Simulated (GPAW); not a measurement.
# GaN (P6_3mc) in GPAW: settings compared

One crystal, GaN, is run at these levels: SOGGA, revTPSS+D4, WC, SCAN+D4, PBE; tasks: relaxation of cell and atoms, single point.

Everything below comes from runs of GPAW 26.7.0. Logs are shortened: lines on timing, memory, paths and dates and some standing lists are left out, and cuts for length are marked. The log counts tension as positive stress, the text compression.

**The experiment to reproduce.**

From “Studying electronic properties in GaN without electrical contacts using γ-γ vs e−-γ Perturbed Angular Correlations”, 2019, pmc:6823545, for a bulk crystal of GaN: band gap 3.503 ± 0.005 eV (direct).

The runs below are set against these values where they give the same quantity.

## (1) The structure

Symmetry: P6_3mc, No. 186, hexagonal system. Conventional cell: a = 3.180 Å, b = 3.180 Å, c = 5.166 Å, α = 90.00°, β = 90.00°, γ = 120.00°. Ga (site symmetry 3m) has 4 N at 1.94 to 1.95 Å as nearest neighbours. N (site symmetry 3m) is surrounded by 4 Ga at 1.94 to 1.95 Å.

## (2) Relaxation of cell and atoms, SOGGA, target pressure 1 GPa, at which the enthalpy is minimised

Input file run.py:

```python
from ase import Atoms
from ase.filters import FrechetCellFilter
from ase.io import write
from ase.optimize import FIRE
from ase.units import GPa
from gpaw import GPAW, PW, setup_paths

setup_paths.insert(0, '.')

atoms = Atoms(['Ga', 'Ga', 'N', 'N'],
              cell=[[3.18, 0.0, 0.0],
                    [-1.59, 2.753960784, 0.0],
                    [0.0, 0.0, 5.166]],
              scaled_positions=[[0.6666666667, 0.3333333333, 0.5],
                                [0.3333333333, 0.6666666667, 0.0],
                                [0.6666666667, 0.3333333333, 0.875],
                                [0.3333333333, 0.6666666667, 0.375]],
              pbc=True)

calc = GPAW(mode=PW(800),
            xc='GGA_X_SOGGA+GGA_C_PBE_SOL',
            kpts={'size': (7, 7, 4), 'gamma': True},
            occupations={'name': 'fermi-dirac', 'width': 0.05},
            nbands=18,
            convergence={'density': 1e-06, 'energy': 1e-06, 'eigenstates': 1e-10},
            maxiter=150,
            txt='gpaw.txt')
atoms.calc = calc
opt = FIRE(FrechetCellFilter(atoms, scalar_pressure=1 * GPa), trajectory='relax.traj', logfile='-')
done = opt.run(fmax=0.02, steps=40)
calc.write('gs.gpw')
write('result.traj', atoms)
print('Converged:', done)
print('Cell:', atoms.cell.cellpar().round(4))
print('Volume:', round(atoms.get_volume(), 4))
print(atoms.get_scaled_positions().round(5))
```

Potentials or basis: PAW data sets generated in the run's folder for this functional, pw.

Launch:

```console
$ gpaw-setup -f GGA_X_SOGGA+GGA_C_PBE_SOL Ga N
$ OMP_NUM_THREADS=1 python run.py
```

gpaw.txt:

```text
__  _  _
 | _ |_)|_||  |
 |__||  | ||/\| - 26.7.0

Input parameters:
  mode=PW(ecut=800.0),
  convergence={'density': 1e-06, 'energy': 1e-06, 'eigenstates': 1e-10},
  kpts=MonkhorstPack(size=(7, 7, 4), gamma=True),
  maxiter=150,
  nbands=18,
  occupations=Occupations(name='fermi-dirac', width=0.05),
  xc=XC(name='GGA_X_SOGGA+GGA_C_PBE_SOL')

Diagonalizing LCAO Hamiltonian
Converting LCAO to pw mode

           N

           Ga
        N

        Ga

Atoms  # Å, Bohr magnetons
|   | symbol |         x |        y |        z |    initial magnetic moments |
|---|--------|-----------|----------|----------|-----------------------------|
| 0 |     Ga |  1.590000 | 0.917987 | 2.583000 | ( 0.0000,  0.0000,  0.0000) |
| 1 |     Ga | -0.000000 | 1.835974 | 0.000000 | ( 0.0000,  0.0000,  0.0000) |
| 2 |      N |  1.590000 | 0.917987 | 4.520250 | ( 0.0000,  0.0000,  0.0000) |
| 3 |      N | -0.000000 | 1.835974 | 1.937250 | ( 0.0000,  0.0000,  0.0000) |

Unit cell  # Å
| periodic |         x |        y |        z |  lengths |     angles |
|----------|-----------|----------|----------|----------|------------|
|      yes |  3.180000 | 0.000000 | 0.000000 | 3.180000 |  90.000000 |
|      yes | -1.590000 | 2.753961 | 0.000000 | 3.180000 |  90.000000 |
|      yes |  0.000000 | 0.000000 | 5.166000 | 5.166000 | 120.000000 |

Number of symmetries: 6
Symmetry operations  # r_c * U_cc + t_c -> r_c
|   | kind |            matrix            |
|---|------|------------------------------|
| 0 |  σ   |  1, 1, 0,  0,-1, 0,  0, 0, 1 |
| 1 |  E   |  1, 0, 0,  0, 1, 0,  0, 0, 1 |
| 2 |  C3  |  0, 1, 0, -1,-1, 0,  0, 0, 1 |
| 3 |  σ   |  0,-1, 0, -1, 0, 0,  0, 0, 1 |
| 4 |  σ   | -1, 0, 0,  1, 1, 0,  0, 0, 1 |
| 5 |  C3  | -1,-1, 0,  1, 0, 0,  0, 0, 1 |
[... 192 lines left out ...]
Stress tensor  # eV/Ang^3
|         x |         y |         z |
|-----------|-----------|-----------|
| -0.051627 |  0.000000 |  0.000000 |
| -0.000000 | -0.051627 |  0.000000 |
|  0.000000 |  0.000000 | -0.065204 |

Forces  # eV/Ang
|        x |       y |        z |
|----------|---------|----------|
| -0.00000 | 0.00000 | -0.17714 |  # Ga   0
| -0.00000 | 0.00000 | -0.17712 |  # Ga   1
|  0.00000 | 0.00000 |  0.17701 |  # N    2
| -0.00000 | 0.00000 |  0.17667 |  # N    3

Interpolating wave functions to new cell

           N

           Ga
        N
[... 218 lines left out ...]
Stress tensor  # eV/Ang^3
|         x |         y |         z |
|-----------|-----------|-----------|
| -0.046990 |  0.000000 |  0.000000 |
|  0.000000 | -0.046990 |  0.000000 |
|  0.000000 |  0.000000 | -0.055291 |

Forces  # eV/Ang
|        x |       y |        z |
|----------|---------|----------|
|  0.00000 | 0.00000 | -0.11157 |  # Ga   0
| -0.00000 | 0.00000 | -0.11158 |  # Ga   1
|  0.00000 | 0.00000 |  0.11141 |  # N    2
|  0.00000 | 0.00000 |  0.11116 |  # N    3

Interpolating wave functions to new cell

           N

        N  Ga
[... 218 lines left out ...]
Stress tensor  # eV/Ang^3
|         x |         y |         z |
|-----------|-----------|-----------|
| -0.037922 |  0.000000 |  0.000000 |
|  0.000000 | -0.037922 |  0.000000 |
|  0.000000 |  0.000000 | -0.038443 |

Forces  # eV/Ang
|        x |        y |        z |
|----------|----------|----------|
| -0.00000 |  0.00000 | -0.01276 |  # Ga   0
|  0.00000 |  0.00000 | -0.01280 |  # Ga   1
|  0.00000 | -0.00000 |  0.01258 |  # N    2
|  0.00000 |  0.00000 |  0.01243 |  # N    3

Interpolating wave functions to new cell

           N

        N  Ga
[... 218 lines left out ...]
Stress tensor  # eV/Ang^3
|         x |         y |         z |
|-----------|-----------|-----------|
| -0.025090 |  0.000000 |  0.000000 |
|  0.000000 | -0.025090 |  0.000000 |
|  0.000000 |  0.000000 | -0.019157 |

Forces  # eV/Ang
|        x |        y |        z |
|----------|----------|----------|
| -0.00000 |  0.00000 |  0.07318 |  # Ga   0
|  0.00000 |  0.00000 |  0.07313 |  # Ga   1
| -0.00000 |  0.00000 | -0.07341 |  # N    2
| -0.00000 | -0.00000 | -0.07338 |  # N    3

Interpolating wave functions to new cell

           N

        N  Ga
[... 218 lines left out ...]
Stress tensor  # eV/Ang^3
|         x |         y |         z |
|-----------|-----------|-----------|
| -0.009663 |  0.000000 |  0.000000 |
|  0.000000 | -0.009663 |  0.000000 |
|  0.000000 |  0.000000 | -0.001720 |

Forces  # eV/Ang
|        x |        y |        z |
|----------|----------|----------|
| -0.00000 |  0.00000 |  0.10486 |  # Ga   0
| -0.00000 |  0.00000 |  0.10484 |  # Ga   1
|  0.00000 | -0.00000 | -0.10514 |  # N    2
|  0.00000 | -0.00000 | -0.10499 |  # N    3

Interpolating wave functions to new cell

           N

        N  Ga
[... 215 lines left out ...]
Stress tensor  # eV/Ang^3
|         x |         y |         z |
|-----------|-----------|-----------|
| -0.009430 | -0.000000 |  0.000000 |
| -0.000000 | -0.009430 |  0.000000 |
|  0.000000 |  0.000000 | -0.002084 |

Forces  # eV/Ang
|        x |        y |        z |
|----------|----------|----------|
|  0.00000 |  0.00000 |  0.09692 |  # Ga   0
|  0.00000 |  0.00000 |  0.09691 |  # Ga   1
| -0.00000 | -0.00000 | -0.09717 |  # N    2
| -0.00000 | -0.00000 | -0.09705 |  # N    3

Interpolating wave functions to new cell

           N

        N  Ga

        Ga

Atoms  # Å, Bohr magnetons
|   | symbol |         x |        y |         z |    initial magnetic moments |
|---|--------|-----------|----------|-----------|-----------------------------|
| 0 |     Ga |  1.607842 | 0.928288 |  2.608323 | ( 0.0000,  0.0000,  0.0000) |
| 1 |     Ga | -0.000000 | 1.856576 | -0.007879 | ( 0.0000,  0.0000,  0.0000) |
| 2 |      N |  1.607842 | 0.928288 |  4.586209 | ( 0.0000,  0.0000,  0.0000) |
| 3 |      N | -0.000000 | 1.856576 |  1.969987 | ( 0.0000,  0.0000,  0.0000) |

Unit cell  # Å
| periodic |         x |        y |         z |  lengths |     angles |
|----------|-----------|----------|-----------|----------|------------|
|      yes |  3.215684 | 0.000000 | -0.000000 | 3.215684 |  90.000000 |
|      yes | -1.607842 | 2.784864 |  0.000000 | 3.215684 |  90.000000 |
|      yes | -0.000000 | 0.000000 |  5.232402 | 5.232402 | 120.000000 |

Number of symmetries: 6
Symmetry operations  # r_c * U_cc + t_c -> r_c
|   | kind |            matrix            |
|---|------|------------------------------|
| 0 |  σ   |  1, 1, 0,  0,-1, 0,  0, 0, 1 |
| 1 |  E   |  1, 0, 0,  0, 1, 0,  0, 0, 1 |
| 2 |  C3  |  0, 1, 0, -1,-1, 0,  0, 0, 1 |
| 3 |  σ   |  0,-1, 0, -1, 0, 0,  0, 0, 1 |
| 4 |  σ   | -1, 0, 0,  1, 1, 0,  0, 0, 1 |
| 5 |  C3  | -1,-1, 0,  1, 0, 0,  0, 0, 1 |
[... 189 lines left out ...]
Stress tensor  # eV/Ang^3
|         x |         y |         z |
|-----------|-----------|-----------|
| -0.008986 |  0.000000 | -0.000000 |
| -0.000000 | -0.008986 |  0.000000 |
| -0.000000 |  0.000000 | -0.002789 |

Forces  # eV/Ang
|        x |        y |        z |
|----------|----------|----------|
|  0.00000 |  0.00000 |  0.08156 |  # Ga   0
|  0.00000 |  0.00000 |  0.08155 |  # Ga   1
|  0.00000 | -0.00000 | -0.08184 |  # N    2
| -0.00000 |  0.00000 | -0.08172 |  # N    3

Interpolating wave functions to new cell

           N

        N  Ga

        Ga

Atoms  # Å, Bohr magnetons
|   | symbol |         x |        y |         z |    initial magnetic moments |
|---|--------|-----------|----------|-----------|-----------------------------|
| 0 |     Ga |  1.607953 | 0.928352 |  2.608818 | ( 0.0000,  0.0000,  0.0000) |
| 1 |     Ga | -0.000000 | 1.856704 | -0.007152 | ( 0.0000,  0.0000,  0.0000) |
| 2 |      N |  1.607953 | 0.928352 |  4.585074 | ( 0.0000,  0.0000,  0.0000) |
| 3 |      N | -0.000000 | 1.856704 |  1.969084 | ( 0.0000,  0.0000,  0.0000) |

Unit cell  # Å
| periodic |         x |        y |        z |  lengths |     angles |
|----------|-----------|----------|----------|----------|------------|
|      yes |  3.215905 | 0.000000 | 0.000000 | 3.215905 |  90.000000 |
|      yes | -1.607953 | 2.785056 | 0.000000 | 3.215905 |  90.000000 |
|      yes | -0.000000 | 0.000000 | 5.231938 | 5.231938 | 120.000000 |

Number of symmetries: 6
Symmetry operations  # r_c * U_cc + t_c -> r_c
|   | kind |            matrix            |
|---|------|------------------------------|
| 0 |  σ   |  1, 1, 0,  0,-1, 0,  0, 0, 1 |
| 1 |  E   |  1, 0, 0,  0, 1, 0,  0, 0, 1 |
| 2 |  C3  |  0, 1, 0, -1,-1, 0,  0, 0, 1 |
| 3 |  σ   |  0,-1, 0, -1, 0, 0,  0, 0, 1 |
| 4 |  σ   | -1, 0, 0,  1, 1, 0,  0, 0, 1 |
| 5 |  C3  | -1,-1, 0,  1, 0, 0,  0, 0, 1 |
[... 189 lines left out ...]
Stress tensor  # eV/Ang^3
|         x |         y |         z |
|-----------|-----------|-----------|
| -0.008358 |  0.000000 |  0.000000 |
|  0.000000 | -0.008358 |  0.000000 |
|  0.000000 |  0.000000 | -0.003781 |

Forces  # eV/Ang
|        x |       y |        z |
|----------|---------|----------|
|  0.00000 | 0.00000 |  0.05984 |  # Ga   0
|  0.00000 | 0.00000 |  0.05983 |  # Ga   1
|  0.00000 | 0.00000 | -0.06012 |  # N    2
| -0.00000 | 0.00000 | -0.06003 |  # N    3

Interpolating wave functions to new cell

           N

        N  Ga

        Ga

Atoms  # Å, Bohr magnetons
|   | symbol |         x |        y |         z |    initial magnetic moments |
|---|--------|-----------|----------|-----------|-----------------------------|
| 0 |     Ga |  1.608089 | 0.928430 |  2.609421 | ( 0.0000,  0.0000,  0.0000) |
| 1 |     Ga | -0.000000 | 1.856861 | -0.006272 | ( 0.0000,  0.0000,  0.0000) |
| 2 |      N |  1.608089 | 0.928430 |  4.583703 | ( 0.0000,  0.0000,  0.0000) |
| 3 |      N | -0.000000 | 1.856861 |  1.967994 | ( 0.0000,  0.0000,  0.0000) |

Unit cell  # Å
| periodic |         x |        y |        z |  lengths |     angles |
|----------|-----------|----------|----------|----------|------------|
|      yes |  3.216177 | 0.000000 | 0.000000 | 3.216177 |  90.000000 |
|      yes | -1.608089 | 2.785291 | 0.000000 | 3.216177 |  90.000000 |
|      yes | -0.000000 | 0.000000 | 5.231381 | 5.231381 | 120.000000 |

Number of symmetries: 6
Symmetry operations  # r_c * U_cc + t_c -> r_c
|   | kind |            matrix            |
|---|------|------------------------------|
| 0 |  σ   |  1, 1, 0,  0,-1, 0,  0, 0, 1 |
| 1 |  E   |  1, 0, 0,  0, 1, 0,  0, 0, 1 |
| 2 |  C3  |  0, 1, 0, -1,-1, 0,  0, 0, 1 |
| 3 |  σ   |  0,-1, 0, -1, 0, 0,  0, 0, 1 |
| 4 |  σ   | -1, 0, 0,  1, 1, 0,  0, 0, 1 |
| 5 |  C3  | -1,-1, 0,  1, 0, 0,  0, 0, 1 |
[... 189 lines left out ...]
Stress tensor  # eV/Ang^3
|         x |         y |         z |
|-----------|-----------|-----------|
| -0.007593 |  0.000000 |  0.000000 |
| -0.000000 | -0.007593 |  0.000000 |
|  0.000000 |  0.000000 | -0.004994 |

Forces  # eV/Ang
|        x |       y |        z |
|----------|---------|----------|
|  0.00000 | 0.00000 |  0.03328 |  # Ga   0
|  0.00000 | 0.00000 |  0.03327 |  # Ga   1
|  0.00000 | 0.00000 | -0.03356 |  # N    2
| -0.00000 | 0.00000 | -0.03348 |  # N    3

Interpolating wave functions to new cell

           N

        N  Ga
[... 217 lines left out ...]
Stress tensor  # eV/Ang^3
|         x |         y |         z |
|-----------|-----------|-----------|
| -0.006748 |  0.000000 |  0.000000 |
|  0.000000 | -0.006748 |  0.000000 |
|  0.000000 |  0.000000 | -0.006338 |

Forces  # eV/Ang
|       x |        y |        z |
|---------|----------|----------|
| 0.00000 |  0.00000 |  0.00382 |  # Ga   0
| 0.00000 |  0.00000 |  0.00382 |  # Ga   1
| 0.00000 | -0.00000 | -0.00410 |  # N    2
| 0.00000 | -0.00000 | -0.00406 |  # N    3

# Writing to gs.gpw (mode='')
```

Wall time 3.2 min (1 thread of Arm Neoverse V2, shared host); peak memory 0.25 GiB.

What came out:

```yaml
Free_energy: -26.2968 eV
Relaxed_volume: 11.72 Å³/atom
Relaxed_cell: a = 3.216 Å, b = 3.216 Å, c = 5.231 Å, α = 90.00°, β = 90.00°, γ = 120.00°
Space_group_after_relaxing_to_0.05_Å: P6_3mc (No. 186)
Energy_change_on_relaxing_the_enthalpy_is_what_falls: -14.5 meV/atom
Ionic_steps: 10
Pressure_after_relaxing: 1.1 GPa
Largest_force_after_relaxing: 0.004 eV/Å
Band_gap_on_the_k_mesh: 1.80 eV, direct
```

Forces on the atoms (eV/Å):
```
Ga   0.000  0.000  0.004
Ga   0.000  0.000  0.004
N    0.000  0.000 -0.004
N    0.000  0.000 -0.004
```

The path:
| step | energy change (eV) | largest force (eV/Å) | pressure (GPa) | volume (Å³) |
| --- | --- | --- | --- | --- |
| 1 | 0.0000 | 0.1771 | 9.00 | 45.24 |
| 2 | -0.0122 | 0.1116 | 7.97 | 45.43 |
| 3 | -0.0303 | 0.0128 | 6.10 | 45.80 |
| 4 | -0.0470 | 0.0734 | 3.70 | 46.29 |
| 5 | -0.0571 | 0.1051 | 1.12 | 46.86 |
| 6 | -0.0572 | 0.0972 | 1.12 | 46.86 |
| 7 | -0.0574 | 0.0818 | 1.11 | 46.86 |
| 8 | -0.0577 | 0.0601 | 1.09 | 46.86 |
| 9 | -0.0579 | 0.0336 | 1.08 | 46.86 |
| 10 | -0.0580 | 0.0041 | 1.06 | 46.87 |

Final structure:
```
CELL_PARAMETERS angstrom
3.21649 0.00000 0.00000
-1.60824 2.78556 0.00000
0.00000 0.00000 5.23078
ATOMIC_POSITIONS crystal
Ga 0.66667 0.33333 0.49899
Ga 0.33333 0.66667 0.99899
N 0.66667 0.33333 0.87601
N 0.33333 0.66667 0.37601
```

Levels at points of the mesh, in eV from the valence-band top:
```csv
k point,band 6,band 7,band 8,band 9,band 10,band 11
"(0.00, 0.00, 0.00)",-0.02,0.00,0.00,1.80,4.09,9.05
"(0.00, 0.00, 0.50)",-0.52,-0.52,-0.52,4.12,4.12,8.33
```

Caveat: the data sets keep Ga 3d, Li 1s and Be 1s frozen, and some such compounds lay over 1.5 % in volume off other programs; the real-space grid changes only in steps as the cell moves. Zero-point motion and thermal expansion aren't in these numbers.

[end of part 1 of 2]
